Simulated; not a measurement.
**BaGaGeH: energy along a strain**

BaGaGeH, P3m1, a = 4.376 Å, c = 5.269 Å (as given, not relaxed at this level: -1.4 GPa, forces to 0.15 eV/Å). The structure is a COD entry; whether it is the stable form wasn't checked. The program: r2SCAN, PAW, 500 eV, Γ-centred 12×12×6 mesh on 4 atoms, Gaussian smearing 0.03 eV; no spin polarisation. Cell vectors (Å): 4.376 0.000 0.000; -2.188 3.790 0.000; 0.000 0.000 5.269. The cell is strained by x per cent times the pattern (0 1 0 0 0 0) in the order xx yy zz yz xz xy (engineering shears), with fractional coordinates held. y is the free energy over the start, V0 = 21.842 Å³/atom.

```tsv
x (%)	y (meV/atom)
-2.00	?
-1.50	-1.34
-1.00	-1.31
0.00	0.00
0.50	1.24
1.50	4.83
2.00	7.14
```

Fit y = c1 x + c2 x² + c3 x³ to the other rows, get the stiffness along the pattern, and predict the missing energy.

Least squares on the rows shown. y = 2.104 x + 0.7752 x² − 0.02113 x³. The clamped-ion stiffness p·C·p = 2 × 7.752 eV × 160.2 / 21.842 Å³ = 114 GPa, which is C22 in these axes (second derivative at the start, which stands under stress). At x = -2.00 the fit asked for gives -0.94 meV/atom. The run gave -0.93 meV/atom, so the fit is 0.01 meV/atom too low, a small miss on the scale of the series.

Timing: 7 of the runs behind this (r2SCAN single point; inputs of 4 atoms) took 54 s to 2.4 min of wall time each (median 2.1 min), on one thread of Arm Neoverse V1. Launch command: `dft run input.yaml --threads 1 --pin off --max-ram 2560MiB --backend cpu --events-out ev --progress --plain --runs-dir out`. The hosts were shared with other jobs. The program was a development build.
